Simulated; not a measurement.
# LaC2: levels along high-symmetry lines

```
La C
1.0
    -1.97520    1.97520    3.28496
     1.97520   -1.97520    3.28496
     1.97520    1.97520   -3.28496
La C
1 2
Direct
  0.00000 0.00000 0.00000
  0.40186 0.40186 0.00000
  0.59814 0.59814 0.00000
```

Atom numbers follow the list: La1, C2, C3.

The cell is the one relaxed in the Materials Project (mp-2367), not relaxed further here; entries there can be hypothetical.

No spin–orbit coupling, which matters for the heavy atoms here.

Computed with DFT, PBEsol, all-electron LAPW, scalar-relativistic.

The runs use a Γ-centred 12×12×12 k mesh, Fermi–Dirac smearing of 0.08 eV, basis error target 1 meV/atom, no spin polarisation.

Points in fractions of the reciprocal vectors of this cell: Γ (0, 0, 0), X (0, 0, 0.5), P (0.25, 0.25, 0.25), N (0, 0.5, 0), M (0.5, 0.5, -0.5), S (0.34, 0.66, -0.34), S0 (-0.34, 0.34, 0.34). The path joins them by straight lines in the order Γ–X–P–N–Γ–M–S–S0–Γ; legs that retrace an earlier one aren't tabulated. Energies are in eV from the Fermi level.

Q: Metal or insulator at this level of theory?

A: No gap opens: metallic or semimetallic.

Q: Tabulate bands 24 to 29, counted from the lowest band of the run, along the path.

A: 
| k (1/Å) | point | band 24 | band 25 | band 26 | band 27 | band 28 | band 29 |
| --- | --- | --- | --- | --- | --- | --- | --- |
| 0.00 | Γ | -3.21 | -3.21 | -0.10 | -0.10 | 0.54 | 1.87 |
| 0.28 |  | -3.83 | -3.27 | -0.59 | 0.51 | 1.08 | 2.10 |
| 0.56 |  | -3.97 | -3.29 | -1.41 | 1.63 | 1.90 | 2.25 |
| 0.84 |  | -3.64 | -3.18 | -2.01 | 2.13 | 2.17 | 2.17 |
| 1.12 | X | -3.47 | -3.11 | -2.23 | 2.12 | 2.18 | 2.23 |
| 1.24 |  | -3.21 | -3.21 | -2.02 | 1.90 | 2.18 | 2.23 |
| 1.36 |  | -3.37 | -2.74 | -1.55 | 1.32 | 2.18 | 2.22 |
| 1.48 |  | -3.49 | -2.35 | -0.92 | 0.57 | 2.19 | 2.21 |
| 1.60 | P | -3.56 | -2.20 | -0.20 | -0.20 | 2.20 | 2.20 |
| 1.80 |  | -3.70 | -2.21 | -0.06 | -0.02 | 2.17 | 2.20 |
| 2.00 |  | -4.04 | -2.23 | 0.33 | 0.52 | 2.10 | 2.23 |
| 2.20 |  | -4.40 | -2.24 | 0.81 | 1.19 | 2.03 | 2.33 |
| 2.40 | N | -4.55 | -2.24 | 1.05 | 1.50 | 2.01 | 2.41 |
| 2.63 |  | -4.39 | -2.53 | 0.72 | 1.26 | 1.86 | 2.41 |
| 2.86 |  | -3.97 | -3.17 | 0.22 | 0.65 | 1.35 | 2.30 |
| 3.09 |  | -3.46 | -3.44 | -0.04 | 0.11 | 0.77 | 2.05 |
| 3.33 | Γ | -3.21 | -3.21 | -0.10 | -0.10 | 0.54 | 1.87 |
| 3.57 |  | -3.28 | -3.28 | 0.27 | 0.34 | 0.34 | 2.02 |
| 3.80 |  | -3.38 | -2.41 | -0.22 | 1.33 | 1.33 | 2.21 |
| 4.04 |  | -3.40 | -2.38 | -0.59 | 2.12 | 2.12 | 2.28 |
| 4.28 | M | -3.39 | -2.69 | -0.73 | 2.26 | 2.29 | 2.32 |
| 4.41 |  | -3.47 | -2.70 | -0.57 | 2.23 | 2.25 | 2.32 |
| 4.54 |  | -3.69 | -2.75 | -0.14 | 2.11 | 2.15 | 2.31 |
| 4.66 |  | -3.96 | -2.86 | 0.48 | 1.89 | 2.00 | 2.32 |
| 4.79 | S | -4.22 | -3.02 | 1.16 | 1.56 | 1.81 | 2.34 |
| 5.07 |  | -4.45 | -2.66 | 1.17 | 1.58 | 1.81 | 2.40 |
| 5.35 |  | -4.55 | -2.24 | 1.05 | 1.50 | 2.01 | 2.41 |
| 5.63 |  | -4.45 | -2.66 | 1.17 | 1.58 | 1.81 | 2.40 |
| 5.91 | S0 | -4.22 | -3.02 | 1.16 | 1.56 | 1.81 | 2.34 |
| 6.18 |  | -4.50 | -3.46 | 0.70 | 1.26 | 1.99 | 2.40 |
| 6.45 |  | -4.24 | -3.80 | 0.03 | 0.59 | 1.87 | 2.37 |
| 6.72 |  | -3.60 | -3.59 | -0.16 | 0.09 | 1.05 | 2.10 |
| 6.99 | Γ | -3.21 | -3.21 | -0.10 | -0.10 | 0.54 | 1.87 |

The run behind this (3 atoms in its input) took 4 min of wall time on one thread (processor not recorded). The program was a development build.
